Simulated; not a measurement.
A plane-wave run on KYS₂

Input file of the program:

```yaml
crystal:
  lattice:
    - [4.017055, 0.0, 0.0]
    - [-2.008528, 3.478874, 0.0]
    - [0.0, -2.319246, 7.286427]
  atoms:
    - { symbol: "Y", position: [0.5, 0.0, 0.5] }
    - { symbol: K, position: [0.0, 0.0, 0.0] }
    - { symbol: S, position: [0.23444, 0.46888, 0.70332] }
    - { symbol: S, position: [0.76556, 0.53112, 0.29668] }
  symmetry: { tolerance: 0.0003 }
kpoints:
  mp_grid: { grid: [8, 8, 8], shift: [0, 0, 0] }
  band_path:
    path:
      - [0.0, 0.0, 0.0]
      - [0.0, 0.0, 0.5]
      - [0.63289565, -0.31644783, 0.5]
      - [0.68355217, -0.36710435, 0.18355217]
      - [0.5, 0.0, 0.0]
      - [0.0, 0.0, 0.0]
      - [0.68355217, -0.34177609, 0.0]
      - [0.65822391, -0.34177609, 0.34177609]
      - [0.5, -0.5, 0.5]
      - [0.0, 0.0, 0.0]
    npoints: 6
magnetization:
  spin_polarized: false
scf:
  occupations: { method: fermi_dirac }
  lower_state_search: "off"
  max_iter: 200
hamiltonian:
  pseudopotentials: { kind: paw }
  xc: pbe
basis:
  ecutwfc: 420
  fft_grid_basis: typed
output:
  forces: true
  stress: true
  eigenvalues: true
  bader: true
  populations: true
  elf: true
  write_potential: true
  volumetric_format: npy
  dos:
    e_range: [-12, 8]
    de: 0.05
    projected: { site_lists: { K: [K], S: [S], "Y": ["Y"] } }
checkpoint:
  read: saved_state
```

The run starts from an earlier solution of this cell. 

Output (shortened):

```
SCF iter   1: F=—  Δρ=1.59e-4  dr2=9.08e-5
SCF iter   2: F=—  Δρ=6.14e-5  dr2=7.02e-6
SCF iter   3: F=—  Δρ=2.35e-5  dr2=6.58e-7
SCF iter   4: F=-7198.2349 eV  Δρ=4.89e-6  dr2=3.84e-8
Free energy (F): -7198.2349 eV
Harris-Foulkes:  -7198.2349 eV  (|F-HF|=6.39e-8)
Internal energy: -7198.2349 eV  (E = F + TS)
E sigma→0 (E₀):  -7198.2349 eV
Entropy (-TS):    0.0000 eV (-0.000 meV/atom)
Fermi energy:    6.8728 eV
--- Stress (GPa, compression-positive) ---
        1.3987       0.0000       0.0000
        0.0000       1.3987       0.0000
        0.0000       0.0000       1.3186
  P = ⅓ Tr σ = 1.3720 GPa (13.720 kbar)
--- Bader charges: 4 sites ---
  site symbol  charge [e]  shift [e]
     0      Y      1.9557     0.0000
     1      K      0.7868     0.0000
     2      S     -1.3713     0.0000
     3      S     -1.3713     0.0000
```

Origin: a database entry at a rescaled volume.

Cost: the run behind this (4 atoms in its input) needed 54 s on one thread (processor not recorded). The program was a development build.
